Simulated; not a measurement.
## One relaxed cell of ScCuO2 at several levels

A database entry relaxed whole under r2SCAN at zero pressure (R-3m, No. 166):

```xyz
4
Lattice="1.6089 0.9289 5.6754 -1.6089 0.9289 5.6754 0.0000 -1.8577 5.6754" Properties=species:S:1:pos:R:3 pbc="T T T"
Sc    0.0000    0.0000    8.5132
Cu    0.0000    0.0000    0.0000
O     0.0000    0.0000    1.8207
O     0.0000    0.0000   15.2057
```

Its volume is 12.72 Å³ an atom, -0.2 % against the entry's 12.75, a cell as deposited in COD (1987).

Single points on this cell with plane-wave PAW DFT (r2SCAN 500 eV, hybrids 420 eV; fermi-dirac occupations of width 0.020 eV; no moments): r2SCAN on a 10×10×10 Γ-centred mesh; HSE06 on a 4×4×4 Γ-centred mesh; PBE0 on a 4×4×4 Γ-centred mesh.

Task: What does each level give for gap and charges?

Result: The runs give:

```json
{"level": "r2SCAN", "gap (eV), or kind": "2.46", "pressure (GPa)": "0.0", "Bader charge of Sc (e)": "+2.09", "Bader charge of Cu (e)": "+0.58", "Bader charge of O (e)": "-1.34"}
{"level": "HSE06", "gap (eV), or kind": "3.59", "pressure (GPa)": "0.8", "Bader charge of Sc (e)": "+2.15", "Bader charge of Cu (e)": "+0.58", "Bader charge of O (e)": "-1.36"}
{"level": "PBE0", "gap (eV), or kind": "its mesh misses the band edges", "pressure (GPa)": "0.8", "Bader charge of Sc (e)": "+2.15", "Bader charge of Cu (e)": "+0.58", "Bader charge of O (e)": "-1.37"}
```

Under r2SCAN the gap is 2.46 eV, over mesh and band path. HSE06 moves it by +1.13 eV. The charge on Sc goes from +2.09 to +2.15 e under HSE06.

Caveats: the relaxation kept the start's symmetry; HSE06 is read on its mesh and at the zone's corners, PBE0 on its mesh alone; hybrid pressures are good to a few tenths of a GPa; pressure is positive in compression.

Cost: 4 timed runs behind this (inputs of 4 atoms) needed 43 to 96 s of wall time each, on 2 threads of Intel Xeon Platinum 8259CL (Skylake/Cascade Lake). Launch command: `dft run input.yaml --threads 2 --pin off --max-ram 5632MiB --backend cpu --events-out ev --progress --plain --runs-dir out`. The hosts were shared with other jobs. The program was a development build.
